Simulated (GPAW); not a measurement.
A run of GPAW 26.7.0:

run.py

```python
from ase import Atoms
from ase.filters import FrechetCellFilter
from ase.io import write
from ase.optimize import BFGS
from ase.units import GPa
from gpaw import GPAW, PW, setup_paths

setup_paths.insert(0, '.')

atoms = Atoms(['Ti', 'Ti', 'P', 'P'],
              cell=[[4.2339101657, 0.0, 0.0],
                    [-2.1169550828, 3.6666737608, 0.0],
                    [0.0, 0.0, 4.870924]],
              scaled_positions=[[0.3333333333, 0.6666666667, 0.25],
                                [0.6666666667, 0.3333333333, 0.75],
                                [0.6666666667, 0.3333333333, 0.25],
                                [0.3333333333, 0.6666666667, 0.75]],
              pbc=True)

calc = GPAW(mode=PW(600),
            xc='PBEsol',
            kpts={'size': (5, 5, 4), 'gamma': True},
            occupations={'name': 'fermi-dirac', 'width': 0.05},
            nbands=33,
            convergence={'density': 1e-05, 'forces': 0.0001},
            maxiter=150,
            txt='gpaw.txt')
atoms.calc = calc
opt = BFGS(FrechetCellFilter(atoms, scalar_pressure=5 * GPa), trajectory='relax.traj', logfile='-')
done = opt.run(fmax=0.02, steps=60)
calc.write('gs.gpw')
write('result.traj', atoms)
print('Converged:', done)
print('Cell:', atoms.cell.cellpar().round(4))
print('Volume:', round(atoms.get_volume(), 4))
print(atoms.get_scaled_positions().round(5))
```

Potentials or basis: PAW data sets generated in the run's folder for this functional, pw.

Command:

```sh
$ gpaw-setup -f PBEsol P Ti
$ OMP_NUM_THREADS=1 python run.py
```

Hardware: 1 thread of Intel(R) Xeon(R) Processor @ 2.50GHz (Skylake/Cascade Lake) (shared host).

Task: How long does it take, and how much memory?

Result: It took 5.1 min on 1 thread of Intel(R) Xeon(R) Processor @ 2.50GHz (Skylake/Cascade Lake), with other jobs on the host, peak memory 0.25 GiB. Counts: scf iterations 58, plane waves 2545, bands 33, k points 17, ion steps 6.
